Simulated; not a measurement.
Ionic part of the dielectric constant of CdS2, mode by mode

Level of theory: DFT PBE, scalar-relativistic, plane waves, PAW. Settings: 420 eV plane-wave cutoff, Γ-centred 4×4×4 mesh, fixed occupations. No spin polarisation. Phonons by linear response, acoustic sum rule imposed.

Space group Pa-3 (No. 205), cubic, a = 6.403 Å. Around Cd lie 6 S at 2.73 Å; around S lie 1 S at 2.09 Å and 3 Cd at 2.73 Å.

It was relaxed at this level from a Materials Project cell. The run warned that its linear response isn't converged on this k mesh, so dielectric tensors, Born charges and infrared intensities are rough, and the frequencies may be too.

The primitive cell has V = 262.47 Å³ and ε∞,zz = 7.580. Each polar mode adds Δε = (4.92064×10⁷/V)·S/ν² along z, with S its oscillator strength in e²/amu, ν in cm⁻¹ and V in Å³.

Question: From these modes, find each Δε and ε0,zz.
```
ν (cm⁻¹)  S_zz (e²/amu)
   49.40        0.00106
   81.30        0.02214
  135.71          0.565
  174.36          0.163
  213.55        0.05834
```

Answer:
| ν (cm⁻¹) | Δε |
| --- | --- |
| 49.40 | 0.08 |
| 81.30 | 0.63 |
| 135.71 | 5.75 |
| 174.36 | 1.01 |
| 213.55 | 0.24 |

The sum is 7.71, so ε0,zz = 15.29; the run's tensor has 15.29.

Question: Where do the longitudinal modes lie for a wave vector along z?

Answer: At 49.52, 82.69, 160.44, 196.38, 223.37 cm⁻¹. The Lyddane–Sachs–Teller product Π(ν_LO/ν_TO)² = 2.02 agrees with ε0/ε∞ = 2.02.

Cost: the PBE phonon run behind this took 17 min of wall time on one thread of Intel Xeon at 2.7 GHz, with a peak memory of 2.5 GiB. The command was `dft run input.yaml --threads 1 --pin off --max-ram 2560MiB --backend cpu --events-out ev --progress --plain --runs-dir out`. The host was shared with other jobs. The program was a development build.
